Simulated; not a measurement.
# LiCu$_{2}$P$_{2}$: a fit and a missing row

LiCu$_{2}$P$_{2}$, I4/mmm, a = 3.899 Å, c = 9.529 Å. The structure is a COD entry; whether it is the stable form wasn't checked. The program: PBE, PAW, 420 eV, Γ-centred 14×14×14 mesh on 5 atoms, Gaussian smearing 0.10 eV; no spin polarisation. Shape and atoms are relaxed at each volume; pressure is positive in compression.

| V (Å³/atom) | P (GPa) |
| --- | --- |
| 12.751 | 15.27 |
| 13.186 | 10.45 |
| 13.620 | 6.36 |
| 14.055 | 2.91 |
| 14.490 | 0.00 |
| 14.924 | -2.48 |
| 15.359 | ? |
| 15.939 | -6.88 |

Task: Take V0 = 14.490 Å³/atom, fit the third-order Birch–Murnaghan form to the other rows, and predict the missing pressure.

Result: With the Eulerian strain f = ½[(V0/V)^(2/3) − 1] and y = P/[3f(1 + 2f)^(5/2)], the form is the line y = B0 + 1.5 B0 (B0′ − 4) f. Rows (f, y): 0.04449, 92.4; 0.03244, 91.8; 0.02107, 90.8; 0.01026, 89.9; -0.00974, 89.2; -0.03078, 87.3. Means f = 0.01129, y = 90.233; Σ(Δf)² = 0.003858, ΣΔfΔy = 0.2561; the slope is their ratio. y = 89.48 + 66.37 f GPa, so B0 = 89.5 GPa and B0′ = 4 + 2 × (66.37)/(3 × 89.48) = 4.49. At V = 15.359, f = -0.01904, y = 88.22 and P = -4.57 GPa. The run gave -4.58 GPa, so the fit is 0.01 GPa too high, within twice the rms miss on the fitted rows (0.009 GPa).

Wall times with 5 atoms in the input, where recorded: PBE fixed-volume relaxation (7 runs), 85 s to 2.2 min each; PBE cell relaxation, 2.2 min. They ran on one thread (processor not recorded). The times give a sense of scale, and aren't a controlled comparison. The program was a development build.
